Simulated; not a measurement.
**In: how the settings move a single-point run**

Aim: see which settings change the result for In, by how much, and at what cost.

Method: reference: DFT, r2SCAN, all-electron LAPW, scalar-relativistic; levels and slopes on a fine mesh, independent-particle optical spectra.

### 1 The system as given

The structure is tetragonal, space group I4/mmm (No. 139). Conventional cell: a = 3.244 Å, b = 3.244 Å, c = 4.993 Å, α = 90.00°, β = 90.00°, γ = 90.00°. In (site symmetry 4/mmm) is surrounded by 12 In at 3.24 to 3.39 Å.

As a file:

```cif
data_structure
_symmetry_space_group_name_H-M 'P 1'
_symmetry_Int_Tables_number 1
_cell_length_a 3.3905
_cell_length_b 3.3905
_cell_length_c 3.3905
_cell_angle_alpha 122.830
_cell_angle_beta 122.830
_cell_angle_gamma 85.164
_cell_volume 26.28
loop_
_atom_site_label
_atom_site_type_symbol
_atom_site_fract_x
_atom_site_fract_y
_atom_site_fract_z
_atom_site_occupancy
In1 In 0.00000 0.00000 0.00000 1
```

### 2 Baseline

The input, input.yaml:

```yaml
crystal:
  lattice:
    - [-1.62224511852, 1.62224511852, 2.49648908985]
    - [1.62224511852, -1.62224511852, 2.49648908985]
    - [1.62224511852, 1.62224511852, -2.49648908985]
  atoms:
    - { symbol: In, position: [0.0, 0.0, 0.0] }
kpoints:
  mp_grid: { grid: [14, 14, 14] }
scf:
  occupations: { method: fermi_dirac, width: 0.08 }
hamiltonian:
  xc: r2scan
  pseudopotentials: { kind: all_electron, lapw: { basis_error: 0.001 } }
output:
  forces: true
  stress: true
  eigenvalues: true
  eigenstates:
    nscf_kmesh: { grid: [24, 24, 24] }
    de_dk: true
    e_range: [-14, 14]
  optics:
    e_range: [0, 20]
    de: 0.2
    sigma: 0.1
    bands: { spectra_wanted_up_to: 20 }
    nscf_kmesh: { grid: [24, 24, 24] }
    drude_damping: 0.1
checkpoint:
  write: ck
  write_wavefunctions: false
```

Started as:

```bash
> dft run input.yaml --threads 1 --pin off --max-ram 3072MiB --backend cpu --events-out ev --progress --plain --runs-dir out
```

### 3 Changing settings: mp_grid.grid [7, 7, 7], n_extra_bands 8, xc_grid 4

Changes to input.yaml since step 2:

```diff
@@ -8,5 +8,6 @@
 kpoints:
-  mp_grid: { grid: [14, 14, 14] }
+  mp_grid: { grid: [7, 7, 7] }
 scf:
   occupations: { method: fermi_dirac, width: 0.08 }
+  n_extra_bands: 8
 hamiltonian:
@@ -32 +33,3 @@
   write_wavefunctions: false
+basis:
+  xc_grid: 4
```

Q: Predict the outcome of this session. Wanted: for each run, ending; energy change; pressure; gap; force.

As calculated:

| run | ending | energy change | pressure (GPa) | gap (eV) | force (eV/Å) | cycles | time |
| --- | --- | --- | --- | --- | --- | --- | --- |
| reference | converged | 0 | 0.0 | 0.00 | 0.00 | - | 74 s |
| 1: mp_grid.grid [7, 7, 7], n_extra_bands 8, xc_grid 4 | converged | +6.6 meV/atom | -0.5 | 0.00 | 0.00 | 11 | 71 s |

Residual by cycle in the longest SCF loop of each run; runs are numbered as in the table. The quantity is the density residual dr2, in eV.

```csv
cycle,reference,run 1
1,0.00686,0.0072
2,0.00324,0.0034
3,0.00187,0.00197
4,4.3e-4,4.8e-4
5,2.9e-5,3.2e-5
6,6.0e-7,6.9e-7
7,7.6e-8,9.4e-8
8,1.1e-8,1.4e-8
9,2.9e-10,4.0e-10
10,1.3e-11,1.8e-11
11,1.1e-12,1.6e-12
```

What this shows: Changing the k-point mesh, band count and numerical grids moves the energy by +6.6 meV/atom, and the pressure goes from 0.0 to -0.5 GPa. The mesh and an integration grid changed together, so this run can't say which moved the energy.

Time and hardware: of two timed runs behind this, the shorter needed 71 s of wall time and the longer 74 s, on one thread of AMD EPYC 9R45 (Zen 5). Among them: r2SCAN band structure, 74 s. The hosts were shared, so the times are rough. The program was a development build.
